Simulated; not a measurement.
## Ca2AlH8S2ClO12F2 — ³⁵Cl NMR of the central transition

Cell: an entry of the Crystallography Open Database (COD), ions relaxed with PBE at fixed cell.

Space group I4/m (No. 87); a = 6.8700, c = 13.3420 Å.

| site | Wyckoff | site symmetry | x | y | z |
| --- | --- | --- | --- | --- | --- |
| Ca | 4e | 4.. | 0.0000 | 0.0000 | 0.6999 |
| Al | 2a | 4/m.. | 0.0000 | 0.0000 | 0.0000 |
| H | 16i | 1 | 0.1078 | 0.3380 | 0.0605 |
| S | 4d | -4.. | 0.0000 | 0.5000 | 0.2500 |
| Cl | 2b | 4/m.. | 0.0000 | 0.0000 | 0.5000 |
| O15 | 16i | 1 | 0.8365 | 0.5677 | 0.1847 |
| O23 | 8h | m.. | 0.0514 | 0.2767 | 0.0000 |
| F | 4e | 4.. | 0.0000 | 0.0000 | 0.8672 |

One atom of each set is listed; the run and its k-mesh use a cell of 28 atoms with edges of 8.25, 8.25, 8.25 Å.

The numbers come from a DFT calculation (PBE, plane waves and PAW, scalar-relativistic, 420 eV cutoff, Γ-centred 5×5×5 k-points, Fermi–Dirac smearing 0.02 eV).

³⁵Cl has I = 3/2 and Q = -81.12 mb (Pyykkö 2018); at 9.4 T its Larmor frequency is ν₀ = 39.3 MHz. Only the quadrupole interaction is simulated: positions count from each site's isotropic chemical shift, and shift anisotropy, dipolar and J coupling are left out.

(1) Give C_Q, η, the quadrupolar product P_Q = |C_Q|(1 + η²/3)^½, the second-order isotropic shift and the breadth of the pattern (static powder) for each Cl site.

Answers

(1) 

```
site                 first shell  C_Q (MHz)     η  P_Q (MHz)  δ_QIS (ppm)  breadth (kHz)
  Cl  2 Ca at 2.67 Å, angle 180°      -8.77  0.00       8.77        -1248            255
```

δ_QIS = −(ν_Q²/30ν₀²)[I(I+1) − 3/4](1 + η²/3) × 10⁶ ppm with ν_Q = 3|C_Q|/[2I(2I−1)]; it falls as 1/B₀² in ppm, and the breadth as 1/B₀ in kHz.

An axis of threefold or higher order runs through Cl, so V_zz lies along it and η is zero.

The entry's hydrogen positions were far off; the other atoms hardly move on relaxation.

Timing: the run behind this (28 atoms in its input) took 4.9 min on one thread of Arm Neoverse V2. Launch command: `dft run input.yaml --threads 1 --pin off --max-ram 3072MiB --backend cpu --events-out ev --progress --plain --runs-dir out`. The host was shared with other jobs. The program was a development build.
